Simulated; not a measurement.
ZnO: from supercell energies to defect levels (N on the O site)

Theory: DFT PBE, scalar-relativistic, plane waves, PAW. (420 eV cutoff, 2×2×2 k-mesh, shifted by half a step, Gaussian smearing of 0.01 eV, collinear spin in charge 0 alone)

Host crystal, relaxed:

```
Zn O
1.0
     3.27939    0.00000    0.00000
    -1.63970    2.84004    0.00000
     0.00000    0.00000    5.29323
Zn O
2 2
Direct
  0.66667 0.33333 0.50060
  0.33333 0.66667 0.00060
  0.66667 0.33333 0.87971
  0.33333 0.66667 0.37971
```

The N on the O site was set at (0.667, 0.333, 0.880) of the host cell, in a supercell of 36 sites (444 Å³), relaxed at fixed cell in each charge q, from a start with the atoms near it displaced at random. The host's Kohn–Sham gap is 0.74 eV and its static dielectric constant 10.9 (mean). For each charge: the supercell's free energy over the neutral one with q electrons exchanged at the valence band top, F(q) − F(0) + qE_v; the image-charge term; and the term that aligns the potential far from the defect with the host's.

```tsv
q	F(q) − F(0) + qE_v (eV)	image charge (eV)	alignment (eV)
+1	0.037	0.247	-0.218
0	0.000	0.000	0.000
-1	0.299	0.247	-0.038
```

Q: Add the terms and find the levels between neighbouring charges, ε(q/q′) = [A(q′) − A(q)]/(q − q′), with and without the two corrections.

A: A(q): 0.066 eV for +1, 0.000 eV for 0, 0.507 eV for -1.
```json
{"level": "(+1/0)", "corrected (eV over E_v)": "-0.07", "uncorrected (eV)": "-0.04"}
{"level": "(0/-1)", "corrected (eV over E_v)": "0.51", "uncorrected (eV)": "0.30"}
```

As a check, a point charge in a simple cubic cell of this volume has q²αe²/(2εL) = 0.246 q² eV (e² = 14.40 eV Å, α = 2.837, L = 7.63 Å); the shape of the real cell and the anisotropy of ε can change it somewhat. The term grows as q², so it pushes donor levels down and acceptor levels up.

Q: Which of these charges is lowest with the Fermi level at the valence band top, at mid-gap and at the conduction band bottom?

A: The line A(q) + qE_F that lies lowest gives the charge: 0 at E_F = 0.00 eV, 0 at E_F = 0.37 eV, -1 at E_F = 0.74 eV. (+1/0) falls outside this Kohn–Sham gap, so the change of charge isn't reached within it; the real gap is usually wider and may hold a localised level, while a level that comes from a carrier in the host's bands only marks the band edge and moves with it. In charge +1, 0 the cell has partly filled levels, from a carrier spread over the host's bands, a defect level that the small cell broadens into a band, or a degenerate defect level, so the levels beside it are doubtful. In charge +1 the extra carrier may sit in the host's bands, sampled away from their edge; a term of -0.07 eV would put the level beside it at that edge (it also undoes corrections that don't apply to a spread carrier) and isn't included above. Charges beyond those computed could lie lower near the band edges.

Q: The neutral defect forms at 4.54 eV with atoms taken from and returned to the elements. What are the formation energies at those three Fermi levels, and what share of sites would hold the defect at 1200 K with E_F at mid-gap, if the host still stood at that temperature?

A: E_f = E_f(0) + A(q) + qE_F = 4.54, 4.54, 4.31 eV. In the dilute limit the share is exp(−E_f/k_BT) = exp(−4.543/0.1034) = 8.3×10⁻²⁰, leaving out degeneracy and vibrational entropy. Both elements stand at their elemental potentials, a limit that the host or competing compounds often put out of reach. The small cell and the narrow Kohn–Sham gap leave errors of tenths of an eV or more, which change the share by orders of magnitude.

Cost: 7 of the runs behind this (inputs of 2 to 36 atoms) took 4 s to 2.6 min of wall time each (median 33 s), on 1 to 4 threads of Intel Xeon 6975P-C (Granite Rapids), where recorded. For example: PBE single point, 4.3 s on 4 threads; PBE relaxation (3 runs), 33 s to 2.6 min each on 4 threads. Launch command of the longest: `dft run input.yaml --threads 4 --pin off --max-ram 10240MiB --backend cpu --events-out ev --progress --plain --runs-dir out`. The times give a sense of scale, and aren't a controlled comparison. Some machines were shared with other jobs. The program was a development build.
